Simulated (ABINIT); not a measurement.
Wanted: the native input for an ABINIT 10.8.3 (patched build) run.

| Quantity | Value |
| --- | --- |
| Task | equation of state |
| Functional | LDA |
| Potentials or basis | JTH PAW LDA v2.0 |
| Cutoff | 626 eV |
| k mesh | 6 × 6 × 6 |
| Occupations | fermi-dirac, width 0.05 eV |
| Spin | no spin polarisation |
| Fine-grid cutoff | 1224.51 eV |

ZrPbO3:

```
CELL_PARAMETERS angstrom
4.20893 0.00000 0.00000
0.00000 4.20893 0.00000
0.00000 0.00000 4.20893
ATOMIC_POSITIONS crystal
Pb 0.50000 0.50000 0.50000
Zr 0.00000 0.00000 0.00000
O 0.00000 0.50000 0.00000
O 0.00000 0.00000 0.50000
O 0.50000 0.00000 0.00000
```

The cell is a database's computed one.

One way to write it, as run:

run.abi

```
# Datasets: one volume each
ndtset 7
getwfk -1
scalecart1 3*0.9795861087
scalecart2 3*0.9864848297
scalecart3 3*0.9932883884
scalecart4 3*1.0000000000
scalecart5 3*1.0066227096
scalecart6 3*1.0131594038
scalecart7 3*1.0196128224

# Pseudopotentials
pp_dirpath "./"
pseudos "Pb.LDA_PW-JTH.xml, Zr.LDA_PW-JTH.xml, O.LDA_PW-JTH.xml"

# Structure
acell 4.208933 4.208933 4.208933 Angstrom
rprim
     1.0000000000     0.0000000000     0.0000000000
     0.0000000000     1.0000000000     0.0000000000
     0.0000000000     0.0000000000     1.0000000000
ntypat 3
znucl 82 40 8
natom 5
typat 1 2 3 3 3
xred
     0.5000000000     0.5000000000     0.5000000000
     0.0000000000     0.0000000000     0.0000000000
     0.0000000000     0.5000000000     0.0000000000
     0.0000000000     0.0000000000     0.5000000000
     0.5000000000     0.0000000000     0.0000000000

# Plane-wave basis
ecut 23.0
pawecutdg 45.0

# k points
kptopt 1
ngkpt 6 6 6
nshiftk 1
shiftk 0.0 0.0 0.0

# Exchange and correlation
ixc 7

# Bands and occupations
nband 27
occopt 3
tsmear 0.05 eV

# SCF cycle
nstep 100
tolvrs 1.0e-9

# Output
iomode 3
prtwf 1
prtden 0
prteig 0
prtebands 0
enunit 1
```

Potentials or basis: JTH PAW LDA v2.0.

Command:

```sh
$ abinit run.abi > log 2>&1
```

It gave:

```json
{
  "Equilibrium volume": "13.87 Å³/atom (rough: see the caveat)",
  "Bulk modulus": "187 GPa (rough)"
}
```

Caveat: pressures at fixed basis lie under the slope of the energies; the minimum lies near or beyond the end of the volumes run.

Wall time 7.8 min on 1 thread of AMD EPYC 7R43 64-Core Processor (Zen 3) (shared host), peak memory 0.16 GiB.
